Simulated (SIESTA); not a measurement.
SiO2:

```
Si O
1.0
     3.97557    2.29530    2.61654
    -3.97557    2.29530    2.61654
     0.00000   -4.59060    2.61654
Si O
3 6
Direct
  0.28433 0.50000 0.71567
  0.50000 0.71567 0.28433
  0.71567 0.28433 0.50000
  0.33352 0.66648 0.00000
  0.66648 0.00000 0.33352
  0.00000 0.33352 0.66648
  0.69051 0.50000 0.30949
  0.50000 0.30949 0.69051
  0.30949 0.69051 0.50000
```

The cell comes from a database or a generator and needn't be the stable form of this composition.

* Program: SIESTA 5.4.2
* Task: relaxation of cell and atoms
* Functional: PBE
* Potentials or basis: PseudoDojo 0.4 stringent (PBE files)
* Basis: DZP (energy shift 0.003 Ry)
* Grid cutoff: 800 Ry
* Energy shift: 0.003 Ry
* k mesh: 4 × 4 × 4
* Occupations: fermi-dirac, width 0.05 eV
* Spin: no spin polarisation

At the start: pressure 6.6 GPa; volume 15.92 Å³/atom.

Problem. Where does the relaxation end?

Solution. Over 13 steps the energy falls by 18.9 meV/atom and the volume is 16.28 Å³/atom (+2.3 %); space group R32 (No. 155, to 0.05 Å).

The path:
```
step  energy change (eV)  largest force (eV/Å)  pressure (GPa)  volume (Å³)
   1              0.0000                0.9433            6.63       143.26
   2             -0.0713                0.6707            5.21       143.71
   3             -0.1550                0.1803            1.48       145.00
   4             -0.1590                0.1598            1.05       145.21
   5             -0.1658                0.1700            0.31       145.70
   6             -0.1685                0.0906            0.09       145.96
   7             -0.1694                0.0294            0.14       146.04
   8             -0.1695                0.0266            0.20       146.04
   9             -0.1697                0.0240            0.25       146.06
  10             -0.1699                0.0438            0.25       146.16
  11             -0.1703                0.0483            0.18       146.35
  12             -0.1704                0.0260            0.06       146.49
  13             -0.1705                0.0048            0.00       146.54
```

Final structure:
```
Si O
1.0
     4.00008    2.30945    2.64372
    -4.00008    2.30945    2.64372
     0.00000   -4.61889    2.64372
Si O
3 6
Direct
  0.28412 0.50000 0.71588
  0.50000 0.71588 0.28412
  0.71588 0.28412 0.50000
  0.32716 0.67284 0.00000
  0.67284 0.00000 0.32716
  0.00000 0.32716 0.67284
  0.69507 0.50000 0.30493
  0.50000 0.30493 0.69507
  0.30493 0.69507 0.50000
```

Caveat: the basis of atomic orbitals isn't converged, which shifts pressures, moduli and gaps.

Cost: the PBE cell relaxation behind this (9 atoms in its input) took 12 min of wall time on one thread of Arm Neoverse V2. The host was shared with other jobs.
